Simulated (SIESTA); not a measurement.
**FeBiO3 under changes of volume**

One of the cells (12.498 Å³/atom); the others are scaled copies at fixed shape and fractional positions:

```
Bi Fe O
1.0
     2.79380    1.61300    4.62233
    -2.79380    1.61300    4.62233
     0.00000   -3.22600    4.62233
Bi Fe O
2 2 6
Direct
  0.50000 0.50000 0.50000
  0.00000 0.00000 0.00000
  0.27880 0.27880 0.27880
  0.77880 0.77880 0.77880
  0.55770 0.10270 0.97670
  0.10270 0.97670 0.55770
  0.97670 0.55770 0.10270
  0.05770 0.47670 0.60270
  0.60270 0.05770 0.47670
  0.47670 0.60270 0.05770
```

```yaml
Program: SIESTA 5.4.2
Functional: LDA
Potentials_or_basis: PseudoDojo 0.4 standard (LDA files)
Basis: DZP (energy shift 0.003 Ry; two zetas on semicore shells)
Grid_cutoff: 800 Ry
Energy_shift: 0.003 Ry
k_mesh: 4 × 4 × 4
Occupations: fermi-dirac, width 0.05 eV
Spin: collinear spin, ferromagnetic start
Starting_moments: "[0.0, 0.0, 3.0, 3.0, 0.0, 0.0, 0.0, 0.0, 0.0, 0.0] μB"
```

```csv
volume (Å³/atom),energy over the lowest point (meV/atom),pressure (GPa),moment (μB per cell),largest force (eV/Å)
11.748,0.89,1.6,7.10,1.228
11.998,0.00,-1.5,7.51,0.919
12.248,4.82,-4.9,7.62,0.639
12.498,?,?,?,?
12.748,29.86,-10.8,7.70,0.509
12.998,48.87,-13.2,7.80,0.427
13.248,71.19,-15.2,7.97,0.326
```

**Question.** What does the run at 12.498 Å³/atom give?

**Answer.** Energy over the lowest point 14.92 meV/atom; pressure -8.1 GPa; moment 7.66 μB per cell; largest force 0.574 eV/Å.

Worked out: A Birch-Murnaghan fit of order 3 (a polynomial in V^(-2/3)) to the other rows has its minimum at 11.91 Å³/atom with B0 = V·E''(V) = 190 GPa and B' = 5.1 at fixed shape and positions, which overstates the stiffness. It gives 15.09 meV/atom at 12.498 Å³/atom, against the run's 14.92, and -dE/dV = -8.1 GPa, against -8.1. A parabola through the other rows of the moment, of slope 0.467 μB per Å³/atom there, gives 7.69 μB, against the run's 7.66.

Energies are extrapolated to zero smearing.

Caveats: short orbitals over semicore shells can move pressures by several GPa; the basis of atomic orbitals isn't converged, which shifts pressures, moduli and gaps; only a ferromagnetic start was run, and an antiferromagnetic order may lie lower in energy; forces of over 1 eV/Å show positions far from the minimum, so gaps and moduli don't describe the material at rest (some runs).

Run times: 7 timed runs behind this (LDA single point; inputs of 10 atoms) needed 4.7 to 11 min of wall time each (median 4.8 min), on one thread of Arm Neoverse V2. Launch command of the longest: `siesta FeBiO3.fdf > FeBiO3.out 2>&1`. The hosts were shared with other jobs.
